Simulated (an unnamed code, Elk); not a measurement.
**What spin–orbit coupling does to the bands of Ca**

```xyz
2
Lattice="3.9800 0.0000 0.0000 -1.9900 3.4468 0.0000 0.0000 0.0000 6.5200" Properties=species:S:1:pos:R:3 pbc="T T T"
Ca    0.0000    2.2979    1.6300
Ca    1.9900    1.1489    4.8900
```

Atom numbers follow the list: Ca1, Ca2.

Structure: COD 9008489, as refined from experiment and not relaxed. It was measured hot, at 723 K.

Methods: DFT, PBE, all-electron APW+lo, Dirac cores, scalar-relativistic bands (Elk 11.2.3 with local patches); DFT, PBE, all-electron APW+lo, Dirac cores, scalar-relativistic bands with second-variational spin-orbit coupling (Elk 11.2.3 with local patches).

The runs use a Γ-centred 10×10×5 k mesh, Fermi–Dirac smearing of 0.0816 eV, R·Kmax = 8 on the mean sphere radius, lmax = 10, no spin polarisation; local orbitals for empty d or f shells were added to the species files; the unnamed code's LAPW agrees with Elk's plain run of this crystal in finding no gap (where the two part, Elk's levels and gaps are left out).

Levels between -4 and 3 eV, each run counted from its own valence-band top where it has a gap, else its Fermi level. Scalar levels are listed once for both spins; with the coupling every spinor state is counted. Levels near the edges of the range can cross them.

(1) At Γ (0.000, 0.000, 0.000) the scalar-relativistic levels are -3.97, -1.03, -0.26, 2.18, 2.20 (×2), 2.49 (×2), 2.86 (×2). What are they with spin–orbit coupling?

(2) At L (0.500, 0.000, 0.500) the scalar-relativistic levels are -0.67 (×2), 0.05 (×2), 1.41 (×2), 2.74 (×2). What are they with spin–orbit coupling?

(3) At K (0.333, 0.333, 0.000) the scalar-relativistic levels are -0.27 (×2), -0.20, 0.59, 1.38 (×2), 2.02. What are they with spin–orbit coupling?

Results:

(1) -3.97 (×2), -1.03 (×2), -0.26 (×2), 2.18 (×2), 2.19 (×2), 2.21 (×2), 2.48 (×2), 2.49 (×2), 2.85 (×2), 2.86 (×2).

(2) -0.67 (×4), 0.05 (×4), 1.41 (×4), 2.74 (×4).

(3) -0.27 (×2), -0.26 (×2), -0.20 (×2), 0.59 (×2), 1.38 (×4), 2.02 (×2).

Wall-clock times with 2 atoms in the input: unnamed code, 10 s on one thread (processor not recorded). The times give a sense of scale. The unnamed code was a development build.
